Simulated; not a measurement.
All cells below were computed with PBE (plane-wave PAW, no spin polarisation, atoms fixed as given).

**Question.** Rank them by band gap on the k mesh, smallest first (a metal counts as zero).
A.
CsGeI3 (420 eV, 4×4×4 mesh on the cell that ran, as a rule the primitive one, fermi-dirac 0.1 eV)
Space group R3m:H (No. 160). a = 8.407 Å, b = 8.407 Å, c = 10.672 Å, α = 90.00°, β = 90.00°, γ = 120.00°
```json
{"atom": "I", "site": "9b", "symmetry": ".m", "x": "0.1694", "y": "0.8306", "z": "0.3375"}
{"atom": "Cs", "site": "3a", "symmetry": "3m", "x": "0.3333", "y": "0.6667", "z": "0.6767"}
{"atom": "Ge", "site": "3a", "symmetry": "3m", "x": "0.3333", "y": "0.6667", "z": "0.2061"}
```
B.
YCu5 (420 eV, 6×6×6 mesh on the cell that ran, as a rule the primitive one, tetrahedron)
Space group P6/mmm (No. 191). a = 5.057 Å, b = 5.057 Å, c = 4.178 Å, α = 90.00°, β = 90.00°, γ = 120.00°
```csv
atom,site,symmetry,x,y,z
Cu,2c,-6m2,0.3333,0.6667,0.0000
Cu,3g,mmm,0.5000,0.0000,0.5000
Y,1a,6/mmm,0.0000,0.0000,0.0000
```
C.
HCl (420 eV, 7×5×7 mesh on the cell that ran, as a rule the primitive one, methfessel-paxton 0.0361 eV)
```cif
data_structure
_symmetry_space_group_name_H-M 'Cmc2_1'
_symmetry_Int_Tables_number 36
_cell_length_a 5.8849
_cell_length_b 5.2310
_cell_length_c 5.3983
_cell_angle_alpha 90.000
_cell_angle_beta 90.000
_cell_angle_gamma 90.000
_cell_volume 166.18
loop_
_atom_site_label
_atom_site_type_symbol
_atom_site_symmetry_multiplicity
_atom_site_Wyckoff_symbol
_atom_site_fract_x
_atom_site_fract_y
_atom_site_fract_z
_atom_site_occupancy
H1 H 4 a 0.50000 0.57500 0.82100 1
Cl1 Cl 4 a 0.50000 0.75000 0.00000 1
```

**Answer.** B (metal), A (0.86 eV), C (5.43 eV).

Origins: CsGeI3, a database entry at a rescaled volume; YCu5, a database entry at a rescaled volume; HCl, a known structure type with other elements, at an estimated volume. Caveats for one or more cells: no spin-orbit coupling, which can shift this gap by tenths of an eV; empty levels are not fully converged.

Time and hardware: 3 timed runs behind this (inputs of 4 to 6 atoms) took 29 to 41 s of wall time each, on one thread (processor not recorded). The program was a development build.
